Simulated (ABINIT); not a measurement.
# LuTe (Fm-3m) in ABINIT: single point with RPBE

Aim: the single point of LuTe with RPBE.

Program: ABINIT 10.8.3 (patched build). These are calculated values, not measurements. Logs are shortened: lines on timing, memory, paths and dates and some standing lists are left out, and cuts for length are marked. The log counts tension as positive stress, the text compression.

### Step 1. The cell of the first run

Symmetry: Fm-3m, No. 225, cubic system. The conventional cell has a = 6.039 Å, b = 6.039 Å, c = 6.039 Å, α = 90.00°, β = 90.00°, γ = 90.00°. Lu (site symmetry m-3m) is surrounded by 6 Te at 3.02 Å. Te (site symmetry m-3m) has 6 Lu at 3.02 Å as nearest neighbours.

### Step 2. Single point, RPBE (cell stretched)

run.abi

```
# Pseudopotentials
pp_dirpath "./"
pseudos "Lu.upf, Te.upf"

# Structure
acell 3*1.0
rprim
     0.0000000000     5.7064468025     5.7064468025
     5.7064468025     0.0000000000     5.7064468025
     5.7064468025     5.7064468025     0.0000000000
ntypat 2
znucl 71 52
natom 2
typat 1 2
xred
     0.0000000000     0.0000000000     0.0000000000
     0.5000000000     0.5000000000     0.5000000000
chkprim 0
chksymtnons 0
tolsym 1.0e-6

# Plane-wave basis
ecut 925.187132 eV

# k points
kptopt 1
ngkpt 6 6 6
nshiftk 1
shiftk 0.0 0.0 0.0

# Exchange and correlation
ixc 15

# Bands and occupations
nband 18
occopt 3
tsmear 0.05 eV

# SCF cycle
nstep 100
tolvrs 1.0e-10

# Output
iomode 3
prtwf 0
prtden 0
prteig 0
prtebands 0
enunit 1
```

Potentials or basis: PseudoDojo NC SR PBE v0.4 lanthanides 3+ (4f in core; v0.4.1 standard for the other elements).

On the command line:

```console
$ abinit run.abi > log 2>&1
```

run.abo:

```text
.Version 10.8.3 of ABINIT
 Symmetries : space group Fm -3 m (#225); Bravais cF (face-center cubic)
================================================================================
 Values of the parameters that define the memory need of the present run
     intxc =       0    ionmov =       0      iscf =       7    lmnmax =       7
     lnmax =       7     mgfft =      45  mpssoang =       4    mqgrid =    3001
     natom =       2  nloc_mem =       1    nspden =       1   nspinor =       1
    nsppol =       1      nsym =      48    n1xccc =    2501    ntypat =       2
    occopt =       3   xclevel =       2
       mpw =        3548          nfft =       91125          nkpt =          16
================================================================================
================================================================================

--------------------------------------------------------------------------------
------------- Echo of variables that govern the present computation ------------
--------------------------------------------------------------------------------
 -outvars: echo values of preprocessed input variables --------
            acell      1.0000000000E+00  1.0000000000E+00  1.0000000000E+00 Bohr
              amu      1.74967000E+02  1.27600000E+02
          chkprim           0
      chksymtnons           0
             ecut      3.40000000E+01 Hartree
           enunit           1
              ixc          15
         kptrlatt        6    0    0      0    6    0      0    0    6
          kptrlen      4.84208068E+01
            natom           2
            nband          18
            ngfft          45      45      45
             nkpt          16
            nstep         100
             nsym          48
           ntypat           2
           occopt           3
           prtden           0
        prtebands           0
           prteig           0
            prtwf           0
            rprim      0.0000000000E+00  5.7064468025E+00  5.7064468025E+00
                       5.7064468025E+00  0.0000000000E+00  5.7064468025E+00
                       5.7064468025E+00  5.7064468025E+00  0.0000000000E+00
          spgroup         225
           tolsym      1.00000000E-06
           tolvrs      1.00000000E-10
           tsmear      1.83746611E-03 Hartree
            typat      1  2
           xangst      0.0000000000E+00  0.0000000000E+00  0.0000000000E+00
                       3.0197216011E+00  3.0197216011E+00  3.0197216011E+00
            xcart      0.0000000000E+00  0.0000000000E+00  0.0000000000E+00
                       5.7064468025E+00  5.7064468025E+00  5.7064468025E+00
             xred      0.0000000000E+00  0.0000000000E+00  0.0000000000E+00
                       5.0000000000E-01  5.0000000000E-01  5.0000000000E-01
            znucl       71.00000   52.00000

================================================================================

 chkinp: Checking input parameters for consistency.

================================================================================
== DATASET  1 ==================================================================

--- !DatasetInfo
iteration_state: {dtset: 1, }
dimensions: {natom: 2, nkpt: 16, mband: 18, nsppol: 1, nspinor: 1, nspden: 1, mpw: 3548, }
cutoff_energies: {ecut:  34.0, pawecutdg:  -1.0, }
electrons: {nelect:   2.70000000E+01, charge:   0.00000000E+00, occopt:   3.00000000E+00, tsmear:   1.83746611E-03, }
meta: {optdriver: 0, ionmov: 0, optcell: 0, iscf: 7, paral_kgb: 0, }
...

 Exchange-correlation functional for the present dataset will be:
  GGA: RPBE functional - ixc=15
  Hammer, L. B. Hansen, and J. K. Norskov, PRB 59, 7413 (1999)

 Real(R)+Recip(G) space primitive vectors, cartesian coordinates (Bohr,Bohr^-1):
 R(1)=  0.0000000  5.7064468  5.7064468  G(1)= -0.0876202  0.0876202  0.0876202
 R(2)=  5.7064468  0.0000000  5.7064468  G(2)=  0.0876202 -0.0876202  0.0876202
 R(3)=  5.7064468  5.7064468  0.0000000  G(3)=  0.0876202  0.0876202 -0.0876202
 Unit cell volume ucvol=  3.7164416E+02 bohr^3
 Angles (23,13,12)=  6.00000000E+01  6.00000000E+01  6.00000000E+01 degrees

 getcut: wavevector=  0.0000  0.0000  0.0000  ngfft=  45  45  45
         ecut(hartree)=     34.000   => boxcut(ratio)=   2.07715

--- Pseudopotential description ------------------------------------------------
- pspini: atom type   1  psp file is ./Lu.upf
12 -101130 3 -1 2032                          pspcod,pspxc,lmax,lloc,mmax
     nproj     2     2     2     1

- pspini: atom type   2  psp file is ./Te.upf
12 -101130 2 -1 1294                          pspcod,pspxc,lmax,lloc,mmax
     nproj     2     2     2     0

   1.72133745E+03                                ecore*ucvol(ha*bohr**3)
--------------------------------------------------------------------------------

================================================================================

--- !BeginCycle
iteration_state: {dtset: 1, }
solver: {iscf: 7, nstep: 100, nline: 4, wfoptalg: 0, }
tolerances: {tolvrs: 1.00E-10, }
...

     iter   Etot(hartree)      deltaE(h)  residm     vres2
 ETOT  1  -152.25959895663    -1.523E+02 9.437E-02 3.832E+01
 ETOT  2  -152.32293446755    -6.334E-02 1.118E-02 7.498E+00
 ETOT  3  -152.32371888025    -7.844E-04 1.421E-03 1.494E-01
 ETOT  4  -152.32373176320    -1.288E-05 5.713E-04 1.408E-03
 ETOT  5  -152.32373186441    -1.012E-07 1.673E-04 1.067E-04
 ETOT  6  -152.32373187992    -1.551E-08 1.071E-04 6.900E-06
 ETOT  7  -152.32373188083    -9.034E-10 6.245E-05 7.899E-08
 ETOT  8  -152.32373188085    -2.103E-11 2.457E-05 3.622E-09
 ETOT  9  -152.32373188086    -1.276E-11 3.232E-05 3.652E-11

 At SCF step    9       vres2   =  3.65E-11 < tolvrs=  1.00E-10 =>converged.

 Cartesian components of stress tensor (hartree/bohr^3)
  sigma(1 1)= -4.83221097E-05  sigma(3 2)=  0.00000000E+00
  sigma(2 2)= -4.83221097E-05  sigma(3 1)=  0.00000000E+00
  sigma(3 3)= -4.83221097E-05  sigma(2 1)=  0.00000000E+00

--- !ResultsGS
iteration_state: {dtset: 1, }
comment   : Summary of ground state results
lattice_vectors:
- [  0.0000000,   5.7064468,   5.7064468, ]
- [  5.7064468,   0.0000000,   5.7064468, ]
- [  5.7064468,   5.7064468,   0.0000000, ]
lattice_lengths: [   8.07013,    8.07013,    8.07013, ]
lattice_angles: [ 60.000,  60.000,  60.000, ] # degrees, (23, 13, 12)
lattice_volume:   3.7164416E+02
convergence: {deltae: -1.276E-11, res2:  3.652E-11, residm:  3.232E-05, diffor: null, }
etotal    :  -1.52323732E+02
entropy   :   0.00000000E+00
fermie    :   3.02004526E-01
cartesian_stress_tensor: # hartree/bohr^3
- [ -4.83221097E-05,   0.00000000E+00,   0.00000000E+00, ]
- [  0.00000000E+00,  -4.83221097E-05,   0.00000000E+00, ]
- [  0.00000000E+00,   0.00000000E+00,  -4.83221097E-05, ]
pressure_GPa:   1.4217E+00
xred      :
- [  0.0000E+00,   0.0000E+00,   0.0000E+00, Lu]
- [  5.0000E-01,   5.0000E-01,   5.0000E-01, Te]
cartesian_forces: # hartree/bohr
- [ -0.00000000E+00,  -0.00000000E+00,  -0.00000000E+00, ]
- [ -0.00000000E+00,  -0.00000000E+00,  -0.00000000E+00, ]
force_length_stats: {min:   0.00000000E+00, max:   0.00000000E+00, mean:   0.00000000E+00, }
...

 Integrated electronic density in atomic spheres:
 ------------------------------------------------
 Atom  Sphere_radius  Integrated_density
    1        2.00000          7.76093274
    2        2.00000         11.94961712
================================================================================

 ----iterations are completed or convergence reached----

 Mean square residual over all n,k,spin=   26.634E-08; max=  32.324E-06
 reduced coordinates (array xred) for    2 atoms
       0.000000000000      0.000000000000      0.000000000000
       0.500000000000      0.500000000000      0.500000000000
 rms dE/dt=  0.0000E+00; max dE/dt=  0.0000E+00; dE/dt below (all hartree)
    1       0.000000000000      0.000000000000      0.000000000000
    2       0.000000000000      0.000000000000      0.000000000000

 cartesian coordinates (angstrom) at end:
    1      0.00000000000000     0.00000000000000     0.00000000000000
    2      3.01972160106468     3.01972160106468     3.01972160106468

 cartesian forces (hartree/bohr) at end:
    1     -0.00000000000000    -0.00000000000000    -0.00000000000000
    2     -0.00000000000000    -0.00000000000000    -0.00000000000000
 frms,max,avg= 0.0000000E+00 0.0000000E+00   0.000E+00  0.000E+00  0.000E+00 h/b

 cartesian forces (eV/Angstrom) at end:
    1     -0.00000000000000    -0.00000000000000    -0.00000000000000
    2     -0.00000000000000    -0.00000000000000    -0.00000000000000
 frms,max,avg= 0.0000000E+00 0.0000000E+00   0.000E+00  0.000E+00  0.000E+00 e/A
 length scales=  1.000000000000  1.000000000000  1.000000000000 bohr
              =  0.529177210544  0.529177210544  0.529177210544 angstroms
 Fermi (or HOMO) energy (eV) =   8.21796   Average Vxc (eV)= -10.38189
 Eigenvalues (   eV  ) for nkpt=  16  k points:
 kpt#   1, nband= 18, wtk=  0.00463, kpt=  0.0000  0.0000  0.0000 (reduced coord)
 -49.55854  -30.07608  -30.07608  -30.04765  -30.04765  -30.04765  -20.17987  -20.17987
 -20.17987   -5.52401    5.82210    5.82210    5.82210    8.02031    8.02031    8.02031
   8.68657    8.68657
 prteigrs : prtvol=0 or 1, do not print more k-points.

--- !EnergyTerms
iteration_state     : {dtset: 1, }
comment             : Components of total free energy in Hartree
kinetic             :  6.92399978403541E+01
hartree             :  3.24269482146695E+01
xc                  : -3.66860582862257E+01
Ewald energy        : -9.25303893344758E+01
psp_core            :  4.63168166501031E+00
local_psp           : -9.82793556306181E+01
non_local_psp       : -3.11260926907147E+01
internal            : -1.52323268222000E+02
'-kT*entropy'       : -4.63658859832952E-04
total_energy        : -1.52323731880860E+02
total_energy_eV     : -4.14493990263934E+03
band_energy         : -1.84330325933798E+01
...

 Cartesian components of stress tensor (hartree/bohr^3)
  sigma(1 1)= -4.83221097E-05  sigma(3 2)=  0.00000000E+00
  sigma(2 2)= -4.83221097E-05  sigma(3 1)=  0.00000000E+00
  sigma(3 3)= -4.83221097E-05  sigma(2 1)=  0.00000000E+00

-Cartesian components of stress tensor (GPa)         [Pressure=  1.4217E+00 GPa]
- sigma(1 1)= -1.42168555E+00  sigma(3 2)=  0.00000000E+00
- sigma(2 2)= -1.42168555E+00  sigma(3 1)=  0.00000000E+00
- sigma(3 3)= -1.42168555E+00  sigma(2 1)=  0.00000000E+00

== END DATASET(S) ==============================================================
================================================================================

 -outvars: echo values of variables after computation  --------
            acell      1.0000000000E+00  1.0000000000E+00  1.0000000000E+00 Bohr
           etotal     -1.5232373188E+02
            fcart     -0.0000000000E+00 -0.0000000000E+00 -0.0000000000E+00
                      -0.0000000000E+00 -0.0000000000E+00 -0.0000000000E+00
            rprim      0.0000000000E+00  5.7064468025E+00  5.7064468025E+00
                       5.7064468025E+00  0.0000000000E+00  5.7064468025E+00
                       5.7064468025E+00  5.7064468025E+00  0.0000000000E+00
           strten     -4.8322109704E-05 -4.8322109704E-05 -4.8322109704E-05
                       0.0000000000E+00  0.0000000000E+00  0.0000000000E+00
           xangst      0.0000000000E+00  0.0000000000E+00  0.0000000000E+00
                       3.0197216011E+00  3.0197216011E+00  3.0197216011E+00
             xred      0.0000000000E+00  0.0000000000E+00  0.0000000000E+00
                       5.0000000000E-01  5.0000000000E-01  5.0000000000E-01
 Calculation completed.
```

It took 35 s on 1 thread of Arm Neoverse V1, shared host; peak memory 0.09 GiB.

What came out:

```yaml
Free_energy: -4144.9399 eV
Pressure: 1.4 GPa
Band_gap_on_the_k_mesh: none (metal or under the smearing width)
Valence_electrons_inside_the_program's_atomic_spheres: Lu 7.76; Te 11.95
```

Caveat: the cutoff is short for stress, so the pressure is rough; the potentials were made for another functional, which shifts forces and pressure. The run has no spin-orbit coupling, so splittings on Lu, Te are missing.
